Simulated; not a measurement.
Input of a run:

input.yaml

```yaml
crystal:
  lattice:
    - [-1.83855, 1.83855, 3.0941]
    - [1.83855, -1.83855, 3.0941]
    - [1.83855, 1.83855, -3.0941]
  atoms:
    - { symbol: "Y", position: [0.0, 0.0, 0.0] }
    - { symbol: C, position: [0.6049, 0.6049, 0.0] }
    - { symbol: C, position: [0.3951, 0.3951, 0.0] }
hamiltonian:
  xc: pbesol
  pseudopotentials: { kind: paw }
  dispersion: d4
kpoints:
  mp_grid: { grid: [10, 10, 10] }
scf:
  occupations: { method: fermi_dirac, width: 0.05 }
output:
  forces: true
  stress: true
  eigenvalues: true
relax:
  f_tol: 0.01
  max_steps: 40
  cell: { stress_tol: 0.05 }
```

Potentials or basis: built-in PAW.

Command:

```sh
$ dft run input.yaml --threads 2 --pin off --max-ram 5632MiB --backend cpu --events-out ev --progress --plain --runs-dir out
```

**Question.** Estimate the relaxed volume.

**Answer.** 13.27 Å³/atom.

**Question.** Estimate the space group after relaxing (to 0.05 Å).

**Answer.** I4/mmm (No. 139).

Forces on the atoms (eV/Å):
```
Y    0.000  0.000  0.000
C    0.000  0.000  0.002
C    0.000  0.000 -0.002
```

Caveat: the plane-wave basis is chosen anew once the cell has moved, so the energies of steps on either side of that aren't comparable; pairwise dispersion overbinds metals, which lowers pressure and volume; the PAW data sets come from PBE, with cores solved anew for the run's functional, which leaves a small shift of forces and pressure.

The PBEsol+D4 cell relaxation behind this (3 atoms in its input) took 7.9 s of wall time on 2 threads of Intel Xeon 6975P-C (Granite Rapids), with a peak memory of 0.45 GiB. The host was shared with other jobs. The program was a development build.
